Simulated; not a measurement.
MnGaGe under changes of volume

One of the cells (15.339 Å³/atom); the others are scaled copies at fixed shape and fractional positions:

```xyz
6
Lattice="3.9460 0.0000 0.0000 0.0000 3.9460 0.0000 0.0000 0.0000 5.9109" Properties=species:S:1:pos:R:3 pbc="T T T"
Ge    1.9730    0.0000    4.2502
Ge    0.0000    1.9730    1.6606
Ga    1.9730    0.0000    1.7510
Ga    0.0000    1.9730    4.1599
Mn    1.9730    1.9730    0.0000
Mn    0.0000    0.0000    0.0000
```

The cell is a database's computed one.

* Program: an electronic-structure code
* Functional: PBE
* Potentials or basis: built-in PAW
* Cutoff: 420 eV (not typed: the program's choice for these potentials)
* k mesh: 7 × 7 × 5
* Occupations: fermi-dirac, width 0.05 eV
* Spin: collinear spin, ferromagnetic start
* Starting moments: [0.0, 0.0, 0.0, 0.0, 4.0, 4.0] μB

| volume (Å³/atom) | energy over the lowest point (meV/atom) | pressure (GPa) | moment (μB per cell) | largest force (eV/Å) |
| --- | --- | --- | --- | --- |
| 14.419 | 13.68 | 5.9 | 3.58 | 0.274 |
| 14.726 | 5.01 | 3.4 | 3.79 | 0.232 |
| 15.033 | 0.48 | 1.2 | 4.01 | 0.190 |
| 15.339 | 0.00 | -0.8 | 4.18 | 0.178 |
| 15.646 | 3.22 | -2.6 | 4.31 | 0.188 |
| 15.953 | ? | ? | ? | ? |
| 16.260 | 19.35 | -5.6 | 4.52 | 0.226 |

What does the run at 15.953 Å³/atom give?

Energy over the lowest point 9.83 meV/atom; pressure -4.2 GPa; moment 4.41 μB per cell; largest force 0.206 eV/Å.

Worked out: A Birch-Murnaghan fit of order 3 (a polynomial in V^(-2/3)) to the other rows has its minimum at 15.22 Å³/atom with B0 = V·E''(V) = 97 GPa and B' = 3.0 at fixed shape and positions, which overstates the stiffness. It gives 9.72 meV/atom at 15.953 Å³/atom, against the run's 9.83, and -dE/dV = -4.2 GPa, against -4.2. A parabola through the other rows of the moment, of slope 0.329 μB per Å³/atom there, gives 4.43 μB, against the run's 4.41.

Energies are extrapolated to zero smearing.

Time and hardware: 7 timed runs behind this (PBE single point; inputs of 6 atoms) took 7.9 to 11 s of wall time each (median 9.4 s), on 2 threads of Intel Xeon Platinum 8581C (Emerald Rapids). Launch command: `dft run input.yaml --threads 2 --pin off --max-ram 5120MiB --backend cpu --events-out ev --progress --plain --runs-dir out`. The hosts were shared, and the program was a development build.
